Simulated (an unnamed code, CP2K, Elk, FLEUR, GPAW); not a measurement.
MgO: energy against volume and a worked fit

It takes space group Fm-3m (No. 225, cubic). The conventional cell has a = 4.194 Å, b = 4.194 Å, c = 4.194 Å, α = 90.00°, β = 90.00°, γ = 90.00°. Mg (site symmetry m-3m) is surrounded by 6 O at 2.10 Å. Around O (site symmetry m-3m) lie 6 Mg at 2.10 Å.

The cell is a database's computed one, not the measured one.

The cell was scaled at fixed shape and fractions and run with CP2K, POTENTIAL_UZH Mg GTH-PBE-q10, O GTH-PBE-q6; TZVP-MOLOPT-PBE-GTH basis; PBEsol, k mesh 11 × 11 × 11 on the cell of 2 atoms, fermi-dirac occupations of 0.05 eV, no spin polarisation, no spin-orbit coupling. The potentials were made for PBE. Energies are those that the program minimises, any entropy of the smearing included.

```csv
V (Å³/atom),energy over the lowest row (meV/atom)
8.6681,53.63
8.8525,33.49
9.0370,?
9.2214,8.23
9.4058,2.19
9.5902,0.00
9.7747,1.29
```

**Question.** Fit the third-order Birch-Murnaghan form, give V0, B0 and B′, and predict the energy left open.

**Answer.** With y = (V0/V)^(2/3), E = E0 + (9 V0 B0/16) [(y - 1)³ B′ + (y - 1)² (6 - 4y)]. Least squares through the rows shown give V0 = 9.6112 Å³/atom, E0 = -0.03 meV, B0 = 156.1 GPa (1 eV/Å³ = 160.218 GPa) and B′ = 4.08, with a largest miss of 0.02 meV. At V = 9.0370 the form with these constants gives 18.52 meV; the run gave 18.52 meV an atom. Other set-ups at this level, from all their volumes (Å³/atom, GPa): Elk, all-electron APW+lo, large basis: V0 9.358, B0 157.2; FLEUR, all-electron, FLAPW: V0 9.360, B0 157.3; GPAW, PAW data sets generated for this functional: V0 9.407, B0 158.1; the unnamed code, all-electron LAPW, scalar-relativistic: V0 9.359, B0 157.3. Measured volume: 9.339 Å³/atom at 300 K (arxiv:1807.05012), so the fit lies +2.9 % from it. The runs are for a static lattice.

Wall time with 2 atoms in the input: PBEsol equation of state in the unnamed code, 43 s on one thread, on Arm Neoverse V1 or Arm Neoverse V2. Time covers all that its run computed. The hosts were shared with other jobs. The unnamed code was a development build.
